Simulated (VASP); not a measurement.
Nb4GaSe8:

```
Nb Ga Se
1.0
     0.00000    5.21000    5.21000
     5.21000    0.00000    5.21000
     5.21000    5.21000    0.00000
Nb Ga Se
4 1 8
Direct
  0.39690 0.39690 0.39690
  0.80930 0.39690 0.39690
  0.39690 0.39690 0.80930
  0.39690 0.80930 0.39690
  0.00000 0.00000 0.00000
  0.63570 0.63570 0.63570
  0.09290 0.63570 0.63570
  0.63570 0.63570 0.09290
  0.63570 0.09290 0.63570
  0.13440 0.13440 0.13440
  0.59680 0.13440 0.13440
  0.13440 0.13440 0.59680
  0.13440 0.59680 0.13440
```

| Quantity | Value |
| --- | --- |
| Program | VASP 6.6.1 |
| Task | relaxation of cell and atoms |
| Functional | PBE |
| Potentials or basis | VASP PAW PBE potentials, release 64 (Nb_pv, Ga, Se) |
| Cutoff | 300 eV |
| k mesh | 3 × 3 × 3 |
| Occupations | methfessel-paxton, width 0.1 eV |
| Spin | no spin polarisation |

At the start: pressure 3.2 GPa; volume 21.76 Å³/atom.

Question: Where does the relaxation end?

Answer: Over 7 steps the energy falls by 7.4 meV/atom and the volume is 22.55 Å³/atom (+3.6 %); space group F-43m (No. 216, to 0.05 Å).

The path:
```csv
step,energy change (eV),largest force (eV/Å),pressure (GPa),volume (Å³)
1,0.0000,0.2296,3.18,282.84
2,0.0498,0.8534,-3.41,300.87
3,-0.0774,0.2722,0.07,290.53
4,-0.0925,0.1298,0.01,292.09
5,-0.0949,0.0853,-0.01,293.03
6,-0.0961,0.0191,0.01,293.10
7,-0.0961,0.0073,0.03,293.12
```

Final structure:
```cif
data_structure
_symmetry_space_group_name_H-M 'P 1'
_symmetry_Int_Tables_number 1
_cell_length_a 7.4562
_cell_length_b 7.4562
_cell_length_c 7.4562
_cell_angle_alpha 60.000
_cell_angle_beta 60.000
_cell_angle_gamma 60.000
_cell_volume 293.12
loop_
_atom_site_label
_atom_site_type_symbol
_atom_site_fract_x
_atom_site_fract_y
_atom_site_fract_z
_atom_site_occupancy
Nb1 Nb 0.39719 0.39719 0.39719 1
Nb2 Nb 0.80843 0.39719 0.39719 1
Nb3 Nb 0.39719 0.39719 0.80843 1
Nb4 Nb 0.39719 0.80843 0.39719 1
Ga1 Ga 0.00000 0.00000 0.00000 1
Se1 Se 0.63481 0.63481 0.63481 1
Se2 Se 0.09557 0.63481 0.63481 1
Se3 Se 0.63481 0.63481 0.09557 1
Se4 Se 0.63481 0.09557 0.63481 1
Se5 Se 0.13533 0.13533 0.13533 1
Se6 Se 0.59401 0.13533 0.13533 1
Se7 Se 0.13533 0.13533 0.59401 1
Se8 Se 0.13533 0.59401 0.13533 1
```

Timing: the PBE cell relaxation behind this (13 atoms in its input) needed 69 s of wall time on 4 MPI ranks of Intel Xeon Platinum 8488C (Sapphire Rapids). Command: `mpirun -np 4 vasp_std > vasp.out`. The host was shared, so the time is rough.
